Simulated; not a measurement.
## Lu2SiO5: gradients before and after relaxing the atoms

Start: an entry of the Crystallography Open Database (COD), atoms as given.

Space group P2_1/c (No. 14); a = 8.9870, b = 6.7060, c = 6.5951 Å, β = 104.18°.

| site | Wyckoff | site symmetry | x | y | z |
| --- | --- | --- | --- | --- | --- |
| Lu1 | 4e | 1 | 0.5282 | 0.6238 | 0.2305 |
| Lu5 | 4e | 1 | 0.1339 | 0.1388 | 0.4616 |
| Si | 4e | 1 | 0.1979 | 0.5938 | 0.4795 |
| O13 | 4e | 1 | 0.1038 | 0.7941 | 0.4911 |
| O17 | 4e | 1 | 0.2128 | 0.4445 | 0.6916 |
| O21 | 4e | 1 | 0.3821 | 0.6411 | 0.5137 |
| O25 | 4e | 1 | 0.1361 | 0.4272 | 0.2977 |
| O29 | 4e | 1 | 0.3974 | 0.3771 | 0.0714 |

One atom of each set is listed.

The numbers come from a DFT calculation (PBE, plane waves and PAW, scalar-relativistic, 420 eV cutoff, Γ-centred 3×4×4 k-points, Fermi–Dirac smearing 0.02 eV).

The largest force at the start is 1.6 eV/Å. Relaxing the ions at fixed cell moves them by 0.105 Å at most (atom 26, O) and 0.062 Å rms.

| site | moved (Å) | first shell before | first shell after | V_zz before (10²¹ V/m²) | η before |
| --- | --- | --- | --- | --- | --- |
| Lu1 | 0.017 | 7 O at 2.15–2.53 Å | 7 O at 2.17–2.51 Å | -32.9 | 0.23 |
| Lu5 | 0.027 | 7 O at 2.15–2.55 Å | 7 O at 2.21–2.43 Å | 26.6 | 0.89 |
| Si | 0.037 | 4 O at 1.60–1.70 Å | 4 O at 1.61–1.67 Å | 3.60 | 0.77 |
| O13 | 0.007 | 1 Si at 1.60 Å, 2 Lu at 2.28–2.34 Å | 1 Si at 1.61 Å, 2 Lu at 2.28–2.35 Å | 6.01 | 0.45 |
| O17 | 0.095 | 1 Si at 1.70 Å, 2 Lu at 2.15–2.30 Å; also 1 Lu at 2.55 Å | 1 Si at 1.67 Å, 3 Lu at 2.21–2.43 Å | 3.93 | 0.23 |
| O21 | 0.046 | 1 Si at 1.65 Å | 1 Si at 1.66 Å | 4.13 | 0.42 |
| O25 | 0.105 | 1 Si at 1.63 Å, 2 Lu at 2.22–2.26 Å | 1 Si at 1.63 Å, 2 Lu at 2.24–2.31 Å | 4.74 | 0.14 |
| O29 | 0.080 | 4 Lu at 2.15–2.30 Å | 4 Lu at 2.17–2.27 Å | -1.44 | 0.43 |

Problem. What are V_zz and η after the relaxation?

Solution. 

```
site  V_zz after  η after  change of V_zz
 Lu1       -27.0     0.20           +5.89
 Lu5      -19.86     0.99               –
  Si        2.88     0.89           -0.72
 O13        5.94     0.57           -0.07
 O17        3.80     0.25           -0.13
 O21        3.81     0.64           -0.32
 O25        4.47     0.23           -0.27
 O29        1.02     0.84               –
```

The largest change of V_zz along a kept axis is on Lu1, from -32.9 to -27.0. The whole tensor moves most on Lu5, by 9.23 along its most changed direction. In per cent, |V_zz| changes by -18 on Lu, -20 on Si, -8 to -1 on O (all sites that start above 0.5, bar those whose gradient vanishes or changes sign or whose main axis turns by over 40°). Where |V_zz| stays above 0.1 and the axes keep their order, η moves most on O21, from 0.42 to 0.64. On Lu5, O29 the largest principal value lies along another axis in the second run, so the two V_zz can't be compared directly.

Without spin–orbit coupling the gradients at and beside Lu can be off by some per cent, at some sites by more.
Before: At this cell the principal stresses reach 6 GPa in size with PBE, which can matter for small gradients.
After: At this cell the principal stresses reach 5 GPa in size with PBE, which can matter for small gradients.

Cost: of two timed runs behind this (inputs of 32 atoms), the shorter took 47 s of wall time and the longer 3.3 min, on 4 threads of Intel Xeon 6975P-C (Granite Rapids). Launch command: `dft run input.yaml --threads 4 --pin off --max-ram 8192MiB --backend cpu --events-out ev --progress --plain --runs-dir out`. The hosts were shared, and the program was a development build.
